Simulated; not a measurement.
# BiCl3 — ²⁰⁹Bi NMR of the central transition

Cell: an entry of the Crystallography Open Database (COD), its atoms then relaxed with PBE in this cell.

Space group Pna2_1 (No. 33); a = 7.6700, b = 6.2800, c = 9.1600 Å.

```
site  Wyckoff  site symmetry       x       y       z
  Bi       4a              1  0.9400  0.9813  0.2501
 Cl5       4a              1  0.0535  0.3586  0.2504
 Cl9       4a              1  0.1717  0.8501  0.0648
Cl13       4a              1  0.1713  0.8506  0.4361
```

One atom of each set is listed.

Computed with an electronic-structure code: DFT, PBE, plane waves and PAW, scalar-relativistic, 420 eV cutoff, Γ-centred 4×5×3 k-points, Fermi–Dirac smearing 0.01 eV.

²⁰⁹Bi has I = 9/2 and Q = -516.0 mb (Pyykkö 2018); at 16.4 T its Larmor frequency is ν₀ = 114.2 MHz (from the bare nuclear moment; shielding lowers the observed one by a per cent or two). Only the quadrupole interaction is simulated: positions count from each site's isotropic chemical shift, and shift anisotropy, dipolar and J coupling are left out.

Task: What does the ²⁰⁹Bi spectrum (static powder) show for each site?

Result: 

```csv
site,first shell,C_Q (MHz),η,P_Q (MHz),δ_QIS (ppm),breadth (kHz)
Bi,3 Cl at 2.52–2.59 Å; also 3 Cl at 3.13–3.19 Å,255,0.76,279,-8263,6969
```

δ_QIS = −(ν_Q²/30ν₀²)[I(I+1) − 3/4](1 + η²/3) × 10⁶ ppm with ν_Q = 3|C_Q|/[2I(2I−1)]; it falls as 1/B₀² in ppm, and the breadth as 1/B₀ in kHz.

Spin–orbit coupling is left out, which by the program's warning shifts gradients at and beside heavy atoms such as Bi by some per cent, and by up to a factor of two. Newer work puts Q(²⁰⁹Bi) near −420 mb, which would lower these couplings by about a fifth.

Timing: the run behind this (16 atoms in its input) took 2.3 min on 4 threads of Arm Neoverse N1, with a peak memory of 1.5 GiB. Command: `dft run input.yaml --threads 4 --pin off --max-ram 8192MiB --backend cpu --events-out ev --progress --plain --runs-dir out`. The host was shared, and the program was a development build.
